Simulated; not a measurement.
# Te2W: reference runs

How does Te2W come out in PBE? The cell is run as given and disturbed, and energy against volume gives the equilibrium volume and stiffness.

All numbers are computed with an electronic-structure code; they aren't measurements. Logs are shortened: lines on timing, memory, paths and dates and some standing lists are left out, and cuts for length are marked.

**1. The slab as given**

The cell holds a slab with vacuum, 3 atoms: a = 3.561 Å, b = 3.561 Å, c = 17.382 Å, α = 90.00°, β = 90.00°, γ = 120.00°.

**2. Single point, PBE**

Contents of input.yaml:

```yaml
crystal:
  lattice:
    - [3.560595159, 0.0, 0.0]
    - [-1.7802975795, 3.0835658603, 0.0]
    - [0.0, 0.0, 17.38239018]
  atoms:
    - { symbol: W, position: [0.0, 0.0, 0.0] }
    - { symbol: Te, position: [0.3333333333, 0.6666666667, 0.10316687] }
    - { symbol: Te, position: [0.3333333333, 0.6666666667, 0.89683313] }
hamiltonian:
  xc: pbe
  pseudopotentials: { kind: paw }
kpoints:
  mp_grid: { grid: [9, 9, 2] }
scf:
  occupations: { method: fermi_dirac, width: 0.05 }
output:
  forces: true
  stress: true
  eigenvalues: true
```

Potentials or basis: built-in PAW.

Run with:

```bash
$ dft run input.yaml --threads 2 --pin off --max-ram 5120MiB --backend cpu --events-out ev --progress --plain --runs-dir out
```

The log of the run:

```text
Warning: RAYON_NUM_THREADS=2 ignored (pool sized by the plan → 2); use --threads N
Engine: dft, x86_64-unknown-linux-gnu
Pseudopotentials: kind: paw
Pseudopotential: W, paw, valence charge 14, recommended cutoff 420 eV (normal), W.paw
Pseudopotential: Te, paw, valence charge 16, recommended cutoff 420 eV (normal), Te.paw
Functional definition: PBE
  parameter kappa = 0.804
  parameter beta = 0.06672455060314922
  exchange = pbe_x(kappa = kappa, mu = beta*pi^2/3)
  correlation = pbe_c(beta = beta)
Crystal: 3 atoms, lattice volume = 190.847 Å³
Basis set: ecut = 420 eV, 3677 PW (Γ), exchange–correlation on 48×48×240 points (8 copies of the dense FFT grid, shifted against one another)
Bands: 28, of which v1, the nominal top of the filled ones, is band 23 counted from 1 (22 counted from 0)
Symmetry: 12 space group operations
Space group: P-6m2 (ITA 187), of the structure as read, at distance tolerance 5.8e-5 Å
k-points: 24 of 162 (time reversal used)
Non-local potential: W, projectors of the file, l = 0: 3, l = 1: 2, l = 2: 2, l = 3: 1
Non-local potential: Te, projectors of the file, l = 0: 2, l = 1: 2, l = 2: 2, l = 3: 2
PAW form: soft (Blöchl's): semilocal exchange-correlation on the pseudo side does not see the compensation charge
PAW one-centre angular grid: W, 590 points (default); XC on 64 Gauss nodes
PAW one-centre angular grid: Te, 590 points (default); XC on 64 Gauss nodes
Initial density: superposition of atomic densities (neutral atoms: chi_scale 0, normalization atom), corrected by the library's trained network
Initial wavefunctions: pseudopotential atomic-orbital guess
Functional: x = pbe(κ = 0.804, μ = 0.2195149727645171), c = pbe(β = 0.06672455060314922)
SCF iter   1: F=—  HF=-24344.920388 eV  |F-HF|=—  |Δ(HF+E_count)|=         —  Δρ=2.82e-3  dr2=6.94e-3  ethr=1.77e-3  ⟨swp⟩=9.0  Hψ=3449  notcnv=0
preconditioner: auto → Resta (q_TF=auto, 2.152 Å⁻¹)  ε∞=3.3  [insulator: Δε(μ)=1.034 eV  Ē_g=7.519 eV  σ=0.050 eV  W_gap=1.00  n_scr=28 (ndim 8)  ℏωp=11.4 eV  f_vac=0.580  D(μ)=0.00/eV (n_scr^D=0)  ε∞_Penn≈3.3  vacuum switching on, ρ_ref=4.1e-3 e/Å³]
SCF iter   2: F=—  HF=-24344.925302 eV  |F-HF|=—  |Δ(HF+E_count)|=   4.91e-3  Δρ=1.52e-3  dr2=2.12e-3  ethr=1.51e-5  ⟨swp⟩=2.2  Hψ=1474  notcnv=0  defer=4
SCF iter   3: F=—  HF=-24344.927912 eV  |F-HF|=—  |Δ(HF+E_count)|=   2.61e-3  Δρ=1.92e-4  dr2=1.09e-4  ethr=4.61e-6  ⟨swp⟩=2.2  Hψ=967  notcnv=0  defer=4
SCF iter   4: F=—  HF=-24344.927920 eV  |F-HF|=—  |Δ(HF+E_count)|=   8.08e-6  Δρ=6.88e-5  dr2=1.89e-5  ethr=2.38e-7  ⟨swp⟩=3.0  Hψ=1369  notcnv=0  defer=4
SCF iter   5: F=—  HF=-24344.927965 eV  |F-HF|=—  |Δ(HF+E_count)|=   4.49e-5  Δρ=8.02e-5  dr2=4.32e-5  ethr=4.11e-8  ⟨swp⟩=2.0  Hψ=1182  notcnv=0  defer=4
SCF iter   6: F=—  HF=-24344.927960 eV  |F-HF|=—  |Δ(HF+E_count)|=   4.73e-6  Δρ=1.57e-5  dr2=1.72e-6  ethr=4.11e-8  ⟨swp⟩=2.0  Hψ=836  notcnv=0  defer=4
SCF iter   7: F=-24344.927960 eV  HF=-24344.927960 eV  |F-HF|=1.13e-8  |Δ(HF+E_count)|=   5.55e-8  Δρ=3.04e-6  dr2=3.30e-8  ethr=2.17e-10  ⟨swp⟩=6.8  Hψ=3456  notcnv=0
SCF 1 converged in 7 iterations: F = -24344.927960 eV  dr2 = 3.30e-8
SCF converged after 7 iterations
Free energy (F): -24344.927960 eV
Harris-Foulkes:  -24344.927960 eV  (|F-HF|=1.13e-8)
Internal energy: -24344.927958 eV  (E = F + TS)
E sigma→0 (E₀):  -24344.927959 eV
Entropy (-TS):   -0.000002 eV (-0.001 meV/atom)
Fermi energy:    2.687637 eV
--- Per-component energies (eV) ---
  E_band       = -1089.783346
  E_kinetic    = 812.491842
  E_local      = -26632.900241  (includes V_loc(G=0)·N_el)
  E_nonlocal   = -618.254694
  E_hartree    = 13341.459436
  E_xc         = -515.436801
  E_vxc        = -447.049600  (∫ρ·V_xc dr)
  E_paw        = -17888.513859  (= ΣΔE_a)
  E_vpaw       = -886.960626  (= ΣTr[D̂ρ^β])
  E_aug_tail   = -0.000422  (compensation charges beyond the density's cutoff)
  E_ewald      = 7156.226781
  E_smearing   = -0.000002  (= −TS)
  E_closure    = -0.000000  (closes the sum)
  Σ components = -24344.927960   (vs F -24344.927960, Δ=0.00e0)
--- Forces (eV/Å), atoms counted from 1 ---
  atom   1  W      0.00000000     0.00000000     0.00000000
  atom   2  Te    -0.00000000    -0.00000000     0.28594295
  atom   3  Te    -0.00000000    -0.00000000    -0.28594295
  max |Σ_I F_I| component: 6.01e-17 eV/Å
--- Stress (GPa, compression-positive) ---
        0.294975      -0.000000      -0.000000
       -0.000000       0.294975       0.000000
       -0.000000       0.000000       0.860822
  P = ⅓ Tr σ = 0.4836 GPa (4.836 kbar)
--- Band table (eV; the first three rows and the last of 24) ---
  k-point 0: bands = ["-71.6815", "-35.9317", "-35.9289", "-35.9289", "-34.4248", "-34.4248", "-34.4130", "-34.4130", "-34.3622", "-34.3622", "-34.3510", "-34.3494", "-34.3494", "-34.3409", "-10.8387", "-9.6205", "-3.3832", "0.2855", "0.2898", "0.2898", "1.2216", "1.2216", "1.7241", "5.2319", "5.2319", "5.5245", "5.5245", "6.0753"]
  k-point 1: bands = ["-71.6815", "-35.9317", "-35.9289", "-35.9289", "-34.4248", "-34.4248", "-34.4130", "-34.4130", "-34.3622", "-34.3622", "-34.3510", "-34.3494", "-34.3494", "-34.3409", "-10.8387", "-9.6205", "-3.3832", "0.2855", "0.2898", "0.2898", "1.2216", "1.2216", "1.7242", "5.2319", "5.2319", "5.5245", "5.5245", "6.1819"]
  k-point 2: bands = ["-71.6812", "-35.9384", "-35.9339", "-35.9319", "-34.4227", "-34.4225", "-34.4143", "-34.4118", "-34.3625", "-34.3602", "-34.3533", "-34.3483", "-34.3475", "-34.3398", "-10.6627", "-9.5087", "-3.1826", "-0.1649", "-0.0082", "0.4334", "0.9758", "1.2548", "1.6882", "4.6852", "4.7223", "5.1898", "5.4375", "6.4042"]
  k-point 23: bands = ["-71.6782", "-35.9960", "-35.9821", "-35.9531", "-34.4149", "-34.4137", "-34.4115", "-34.4002", "-34.3683", "-34.3674", "-34.3382", "-34.3349", "-34.3328", "-34.3301", "-8.4312", "-8.1495", "-2.8096", "-2.5469", "-1.8836", "-1.0326", "-0.9750", "0.3372", "2.1768", "3.1975", "4.3369", "5.0284", "6.5045", "6.6690"]
```

It took 6.6 s on 2 threads of Intel Xeon at 2.70GHz, shared host; peak memory 0.47 GiB.

Results:

| Property | Result |
| --- | --- |
| Free energy | -24344.9280 eV |
| Largest force | 0.286 eV/Å |
| Band gap on the k mesh | 1.02 eV, direct |

Forces in eV/Å, atoms in the order of the input:
```
W    0.000  0.000  0.000
Te   0.000  0.000  0.286
Te   0.000  0.000 -0.286
```

Levels at points of the mesh, in eV from the valence-band top:
```
            k point  band 20  band 21  band 22  band 23  band 24  band 25  band 26  band 27
 (0.00, 0.00, 0.00)    -1.89    -0.96    -0.96    -0.45     3.06     3.06     3.35     3.35
(0.00, 0.00, -0.50)    -1.89    -0.96    -0.96    -0.45     3.06     3.06     3.35     3.35
```

Caveat: odd divisions of the mesh miss points on the zone boundary, where band edges often lie, so the gap on the mesh can be too wide; spin-orbit coupling is left out, which moves the levels of the heavy elements.

**3. Single point, PBE (atoms moved at random, drawn with an rms of 0.05 Å)**

Contents of input.yaml:

```yaml
crystal:
  lattice:
    - [3.560595159, 0.0, 0.0]
    - [-1.7802975795, 3.0835658603, 0.0]
    - [0.0, 0.0, 17.38239018]
  atoms:
    - { symbol: W, position: [-0.010615, -0.010035, -0.000475] }
    - { symbol: Te, position: [0.329293, 0.661939, 0.102429] }
    - { symbol: Te, position: [0.341504, 0.667933, 0.894957] }
hamiltonian:
  xc: pbe
  pseudopotentials: { kind: paw }
kpoints:
  mp_grid: { grid: [9, 9, 2] }
scf:
  occupations: { method: fermi_dirac, width: 0.05 }
output:
  forces: true
  stress: true
  eigenvalues: true
```

Potentials or basis: built-in PAW.

Run with:

```bash
$ dft run input.yaml --threads 2 --pin off --max-ram 5120MiB --backend cpu --events-out ev --progress --plain --runs-dir out
```

Run time: 18 s. Hardware: 2 threads of Intel Xeon at 2.70GHz, shared host; peak memory 0.65 GiB.

The run converged. Its results:

| Item | Value |
| --- | --- |
| Free energy | -24344.9158 eV |
| Largest force | 0.665 eV/Å |
| Band gap on the k mesh | 1.04 eV, direct |

Forces on the atoms (eV/Å):
```
W    0.453  0.378 -0.307
Te  -0.116 -0.130  0.313
Te  -0.337 -0.248 -0.006
```

Stress tensor (GPa, compression positive):
```
 0.30  0.18  0.34
 0.18 -0.01  0.18
 0.34  0.18  0.48
```

Levels at points of the mesh, in eV from the valence-band top:
| k point | band 20 | band 21 | band 22 | band 23 | band 24 | band 25 | band 26 | band 27 |
| --- | --- | --- | --- | --- | --- | --- | --- | --- |
| (0.00, 0.00, 0.00) | -1.81 | -1.05 | -0.82 | -0.48 | 2.89 | 3.17 | 3.24 | 3.40 |
| (0.00, 0.00, -0.50) | -1.81 | -1.05 | -0.82 | -0.48 | 2.89 | 3.17 | 3.24 | 3.40 |

Caveat: odd divisions of the mesh miss points on the zone boundary, where band edges often lie, so the gap on the mesh can be too wide; spin-orbit coupling is left out, which moves the levels of the heavy elements.

(Continued in part 2 of 2.)
